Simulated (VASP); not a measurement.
# ZrPbO3 under changes of volume

One of the cells (13.895 Å³/atom); the others are scaled copies at fixed shape and fractional positions:

```
Pb Zr O
1.0
     4.11093    0.00000    0.00000
     0.00000    4.11093    0.00000
     0.00000    0.00000    4.11093
Pb Zr O
1 1 3
Cartesian
  2.0555 2.0555 2.0555
  0.0000 0.0000 0.0000
  0.0000 2.0555 0.0000
  0.0000 0.0000 2.0555
  2.0555 0.0000 0.0000
```

The cell is a database's computed one.

| Item | Value |
| --- | --- |
| Program | VASP 6.6.1 |
| Functional | LDA |
| Potentials or basis | VASP PAW LDA potentials, release 64 (Pb_d, Zr_sv, O) |
| Cutoff | 520 eV |
| k mesh | 6 × 6 × 6 |
| Occupations | gaussian, width 0.02 eV |
| Spin | no spin polarisation |

```tsv
volume (Å³/atom)	energy over the lowest point (meV/atom)	pressure (GPa)	gap on the mesh (eV)
13.339	15.07	8.3	2.35
13.617	?	?	?
13.895	0.00	0.2	2.34
14.173	2.31	-3.2	2.32
14.451	10.32	-6.3	2.26
```

Question: What does the run at 13.617 Å³/atom give?

Answer: Energy over the lowest point 4.00 meV/atom; pressure 4.1 GPa; gap on the mesh 2.34 eV.

Worked out: A Birch-Murnaghan fit of order 2 (a polynomial in V^(-2/3)) to the other rows has its minimum at 13.93 Å³/atom with B0 = V·E''(V) = 180 GPa. It gives 4.04 meV/atom at 13.617 Å³/atom, against the run's 4.00, and -dE/dV = 4.3 GPa, against 4.1. A parabola through the other rows of the gap, of slope -0.111 eV per unit of ln V there, gives 2.36 eV, against the run's 2.34.

Energies are extrapolated to zero smearing.

Caveats: spin-orbit coupling is left out, which as a rule narrows the gap of such compounds by several tenths of an eV.

A mesh can miss the band edges.

Cost: 5 timed runs behind this (LDA equation of state; inputs of 5 atoms) took 21 to 28 s of wall time each (median 25 s), on 2 MPI ranks of AMD EPYC 7R43 (Zen 3). Launch command: `mpirun -np 2 vasp_std > vasp.out`. The hosts were shared with other jobs, which can slow a run.
